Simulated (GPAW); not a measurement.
Wanted: an ASE script for a GPAW 26.7.0 run.

```yaml
Task: relaxation of cell and atoms
Functional: PBE
Potentials_or_basis: GPAW PAW data sets (gpaw-data 1.2.1)
Cutoff: 600 eV
Basis: pw
k_mesh: 5 × 5 × 5
Occupations: fermi-dirac, width 0.05 eV
Spin: no spin polarisation
Target_pressure: 30 GPa
Maxiter: 150
Optimizer: BFGS
Fmax: 0.02 eV/Å
Max_steps: 60
Target_pressure: 30 GPa
Convergence: density=1e-05 forces=0.0001
```

The structure of TiAl3 lies in TiAl3.xyz:

```xyz
4
Lattice="-1.9111067713 1.9111067713 4.2806687947 1.9111067713 -1.9111067713 4.2806687947 1.9111067713 1.9111067713 -4.2806687947" Properties=species:S:1:pos:R:3 pbc="T T T"
Ti     0.0000000000      0.0000000000      0.0000000000
Al     1.9111067713      0.0000000000      2.1403343974
Al     0.0000000000      1.9111067713      2.1403343974
Al     0.0000000000      0.0000000000      4.2806687947
```

The cell comes from a database or a generator and needn't be the stable form of this composition.

These files were run (other wordings do the same):

run.py

```python
from ase.filters import FrechetCellFilter
from ase.io import read, write
from ase.optimize import BFGS
from ase.units import GPa
from gpaw import GPAW, PW

atoms = read('TiAl3.xyz')

calc = GPAW(mode=PW(600),
            xc='PBE',
            kpts={'size': (5, 5, 5), 'gamma': True},
            occupations={'name': 'fermi-dirac', 'width': 0.05},
            nbands=23,
            convergence={'density': 1e-05, 'forces': 0.0001},
            maxiter=150,
            txt='gpaw.txt')
atoms.calc = calc
opt = BFGS(FrechetCellFilter(atoms, scalar_pressure=30 * GPa), trajectory='relax.traj', logfile='-')
done = opt.run(fmax=0.02, steps=60)
calc.write('gs.gpw')
write('result.traj', atoms)
print('Converged:', done)
print('Cell:', atoms.cell.cellpar().round(4))
print('Volume:', round(atoms.get_volume(), 4))
print(atoms.get_scaled_positions().round(5))
```

Potentials or basis: GPAW PAW data sets (gpaw-data 1.2.1), pw.

Launch:

```console
$ OMP_NUM_THREADS=1 python run.py
```

It gave:

```
Relaxed volume                                         : 13.16 Å³/atom
Relaxed cell                                           : a = 4.769 Å, b = 4.769 Å, c = 4.769 Å, α = 135.42°, β = 135.42°, γ = 64.87°
Space group after relaxing (to 0.05 Å)                 : I4/mmm (No. 139)
Energy change on relaxing (the enthalpy is what falls) : +223.7 meV/atom
Ionic steps                                            : 6
Pressure after relaxing                                : 30.0 GPa
Band gap on the k mesh                                 : none (metal or under the smearing width)
```

Caveat: the k mesh is coarse (spacing up to 0.46 Å⁻¹), so the values aren't converged; the real-space grid changes only in steps as the cell moves; the volume moved by over 15 % at a fixed basis, so the end points are rough.

Run time: 100 s on 1 thread of Arm Neoverse V2, on a shared host, peak memory 0.24 GiB.
